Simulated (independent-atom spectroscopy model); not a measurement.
# Photoelectron survey of AlTl₂F₅

Material: AlTl₂F₅, density 5.701 g/cm³ (from a cell in the Crystallography Open Database). Peak areas are calculated for a homogeneous solid (computed cross sections, dipole angular factors, TPP-2M paths, tabulated binding energies of the elements, no chemical shifts). The TPP-2M gap parameter is set to 0, which shortens the paths if the solid is an insulator. Listed are full shells bound by more than 14 eV, with kinetic energy above 150 eV and area above 1 % of the strongest (a doublet is listed only if both partners pass the cuts on binding and kinetic energy, and then whole if its stronger partner passes 1 %); Auger lines and the 2s levels of N, O and F are left out, and shallow levels are bands in real solids.

Conditions: photon energy 1486.7 eV, 54.7° between source and analyser.

Peaks as binding energy (eV) (assignment, relative intensity): 72.6 (Al 2p, 2.4), 73.5 (Tl 5p3/2, 11.1), 94.6 (Tl 5p1/2, 4.4), 117.8 (Al 2s, 3.3), 117.8 (Tl 4f7/2, 100.0), 122.2 (Tl 4f5/2, 78.4), 136.0 (Tl 5s, 4.5), 385.0 (Tl 4d5/2, 92.9), 405.7 (Tl 4d3/2, 62.5), 609.5 (Tl 4p3/2, 38.9), 685.4 (F 1s, 64.0), 720.5 (Tl 4p1/2, 12.0), 846.2 (Tl 4s, 9.8).
